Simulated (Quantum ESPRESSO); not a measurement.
## TiTeSe under changes of volume

One of the cells (26.010 Å³/atom); the others are scaled copies at fixed shape and fractional positions:

```
CELL_PARAMETERS angstrom
3.68513 0.00000 0.00000
-1.84256 3.19141 0.00000
0.00000 0.00000 6.63475
ATOMIC_POSITIONS crystal
Te 0.66667 0.33333 0.25167
Se 0.33333 0.66667 0.76962
Ti 0.00000 0.00000 0.97872
```

The cell comes from a database or a generator and needn't be the stable form of this composition.

- Program: Quantum ESPRESSO 7.5
- Functional: PBE
- Potentials or basis: SSSP 1.3 efficiency PBE
- Cutoff: 748 eV
- Density cutoff: 5987 eV
- k mesh: 8 × 8 × 4
- Occupations: fermi-dirac, width 0.05 eV
- Spin: no spin polarisation

| volume (Å³/atom) | energy over the lowest point (meV/atom) | pressure (GPa) | largest force (eV/Å) |
| --- | --- | --- | --- |
| 24.449 | ? | ? | ? |
| 24.970 | 12.37 | 3.4 | 0.614 |
| 25.490 | 3.75 | 1.9 | 0.398 |
| 26.010 | 0.00 | 0.4 | 0.196 |
| 26.530 | 0.65 | -0.8 | 0.065 |
| 27.050 | 5.27 | -2.0 | 0.228 |
| 27.571 | 13.48 | -3.0 | 0.389 |

**Question.** What does the run at 24.449 Å³/atom give?

**Answer.** Energy over the lowest point 26.39 meV/atom; pressure 5.2 GPa; largest force 0.848 eV/Å.

Worked out: A Birch-Murnaghan fit of order 3 (a polynomial in V^(-2/3)) to the other rows has its minimum at 26.19 Å³/atom with B0 = V·E''(V) = 66 GPa and B' = 4.2 at fixed shape and positions, which overstates the stiffness. It gives 26.44 meV/atom at 24.449 Å³/atom, against the run's 26.39, and -dE/dV = 5.2 GPa, against 5.2.

Energies are extrapolated to zero smearing.

Caveats: this functional lacks dispersion, which binds the layers, so the pressure and a relaxed spacing across them are unreliable.

Time and hardware: 7 timed runs behind this (PBE single point; inputs of 3 atoms) took 54 to 59 s of wall time each (median 55 s), on one thread of Arm Neoverse V2. Launch command: `OMP_NUM_THREADS=1 pw.x -in pw.in > pw.out`. The hosts were shared with other jobs.
